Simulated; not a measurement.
**Sb₂Au, one cell by several methods**

```xyz
3
Lattice="0.0000 3.3280 3.3280 3.3280 0.0000 3.3280 3.3280 3.3280 0.0000" Properties=species:S:1:pos:R:3 pbc="T T T"
Sb    1.6640    1.6640    1.6640
Sb    4.9920    4.9920    4.9920
Au    0.0000    0.0000    0.0000
```

Atom numbers follow the list: Sb1, Sb2, Au3.

The cell comes from COD entry 9009002, which wasn't checked; take it as a given geometry.

No spin–orbit coupling, which matters for the heavy atoms here.

Methods: DFT, PBE, PAW with the program's default frozen-core files, scalar-relativistic; DFT, PBE, all-electron PAW with datasets made for the crystal, scalar-relativistic; DFT, PBE, all-electron LAPW, scalar-relativistic.

For PAW: a Γ-centred 9×9×9 k mesh, Fermi–Dirac smearing of 0.08 eV, cutoff 420 eV, no spin polarisation. The crystal-made all-electron datasets (AE datasets) take a cutoff of 240 eV at this cell. LAPW targets a basis error of 1 meV/atom. The runs share mesh, smearing and spin set-up. Plane-wave (PAW) pressures include the program's estimate of the Pulay term.

Stress and pressure are positive in compression.

Levels count from the Fermi level.

| quantity | PAW | AE datasets | LAPW |
| --- | --- | --- | --- |
| pressure (GPa) | 9.20 | 9.21 | 9.21 |
| highest filled level at X (eV) | -3.635 | -3.634 | -3.634 |
| lowest empty level at X (eV) | 0.445 | 0.445 | 0.445 |
| highest filled level at U (eV) | -2.410 | -2.409 | -2.409 |
| lowest empty level at U (eV) | 1.676 | 1.677 | 1.677 |
| highest filled level at Γ (eV) | -0.242 | -0.243 | -0.243 |
| lowest empty level at Γ (eV) | 0.593 | 0.592 | 0.592 |

PAW's pressure differs from the LAPW value by about 0.01 GPa or less.

Run times: 3 timed runs behind this (inputs of 3 atoms) took 16 to 69 s of wall time each, on one thread of Arm Neoverse V2. Launch command: `dft run input.yaml --threads 1 --pin off --max-ram 4096MiB --backend cpu --events-out ev --progress --plain --runs-dir out`. The hosts were shared with other jobs. The program was a development build.
